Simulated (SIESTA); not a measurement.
Wanted: the native input for a SIESTA 5.4.2 run.

- Task: band structure
- Functional: LDA
- Potentials or basis: PseudoDojo 0.4 standard (LDA files)
- Basis: DZP (energy shift 0.003 Ry; two zetas on semicore shells)
- Grid cutoff: 800 Ry
- Energy shift: 0.003 Ry
- k mesh: 8 × 8 × 4
- Occupations: fermi-dirac, width 0.05 eV
- Spin: collinear spin, ferromagnetic start
- Starting moments: [0.0, 0.0, 3.0] μB

CrBr2:

```
Br Cr
1.0
     3.74467   -1.83106    0.00000
     3.74467    1.83106    0.00000
    -0.72685    0.00000    6.46595
Br Cr
2 1
Direct
  0.35423 0.35423 0.76677
  0.64577 0.64577 0.23323
  0.00000 0.00000 0.00000
```

The cell is a database's computed one.

The input as run:

CrBr2.fdf

```
SystemName                      CrBr2
SystemLabel                     CrBr2
NumberOfSpecies                 2
NumberOfAtoms                   3
%block ChemicalSpeciesLabel
  1  35 Br
  2  24 Cr
%endblock ChemicalSpeciesLabel

LatticeConstant                 1.0 Ang
%block LatticeVectors
     3.7446690000    -1.8310550000     0.0000000000
     3.7446690000     1.8310550000     0.0000000000
    -0.7268470000     0.0000000000     6.4659460000
%endblock LatticeVectors
AtomicCoordinatesFormat         Fractional
%block AtomicCoordinatesAndAtomicSpecies
     0.3542260000     0.3542260000     0.7667720000  1  Br
     0.6457740000     0.6457740000     0.2332280000  1  Br
     0.0000000000     0.0000000000     0.0000000000  2  Cr
%endblock AtomicCoordinatesAndAtomicSpecies

%block kgrid.MonkhorstPack
    8   0   0  0.0
    0   8   0  0.0
    0   0   4  0.0
%endblock kgrid.MonkhorstPack
XC.Functional                   LDA
XC.Authors                      PW92
PAO.BasisSize                   DZP
PAO.EnergyShift                 0.003 Ry
Mesh.Cutoff                     800 Ry
Spin                            polarized
%block DM.InitSpin
    1   0.000
    2   0.000
    3   3.000
%endblock DM.InitSpin
OccupationFunction              FD
ElectronicTemperature           0.05 eV
MaxSCFIterations                200
SCF.MustConverge                false
SCF.Mixer.Method                Pulay
SCF.Mixer.Weight                0.1
SCF.Mixer.History               10
SCF.DM.Tolerance                5.0e-05
SCF.H.Tolerance                 1.0e-03 eV
WriteForces                     true
Charge.Mulliken                 end
BandLinesScale                  ReciprocalLatticeVectors
%block BandLines
    1    0.000000   0.000000   0.000000  \Gamma
   10    0.500000   0.500000  -1.000000  Y
    5    0.255935   0.255935  -1.355576  F
    8    0.500000   0.500000  -0.500000  L
    6    0.697253   0.302747  -0.500000  I
    1    0.302747  -0.302747   0.500000  I1
    9    0.000000   0.000000   0.500000  Z
   11    0.744065   0.744065   0.355576  F1
    1    0.500000   0.500000  -1.000000  Y
    4    0.624842   0.375158  -1.000000  X1
    1    0.375158  -0.375158   0.000000  X
   11    0.000000   0.000000   0.000000  \Gamma
    9    0.500000   0.000000  -0.500000  N
    1    0.500000   0.000000   0.000000  M
    8    0.000000   0.000000   0.000000  \Gamma
%endblock BandLines
%block PAO.Basis
  Cr 5
  n=3 0 2
    2.896 0.000
  n=4 0 2
    8.582 0.000
  n=3 1 2
    3.280 0.000
  n=4 1 1
    8.582
  n=3 2 2
    6.330 0.000
%endblock PAO.Basis
```

Potentials or basis: PseudoDojo 0.4 standard (LDA files), DZP (energy shift 0.003 Ry; two zetas on semicore shells).

The run is started by

```console
$ siesta CrBr2.fdf > CrBr2.out 2>&1
```

Results of the run:

```json
{
  "Pressure": "-4.0 GPa",
  "Largest force": "0.420 eV/Å",
  "Band gap on the k mesh": "0.24 eV, indirect (least direct gap 0.43 eV)",
  "Band gap along the path": "0.24 eV, indirect (least direct gap 0.46 eV)",
  "Net moment": "4.00 μB per cell",
  "Site moments": "Br -0.05; Cr +4.11 μB"
}
```

Caveat: the basis of atomic orbitals isn't converged, which shifts pressures, moduli and gaps.

Wall time 3.3 min on 1 thread of Intel(R) Xeon(R) Processor @ 2.50GHz (Skylake/Cascade Lake), with other jobs on the host, peak memory 0.44 GiB.
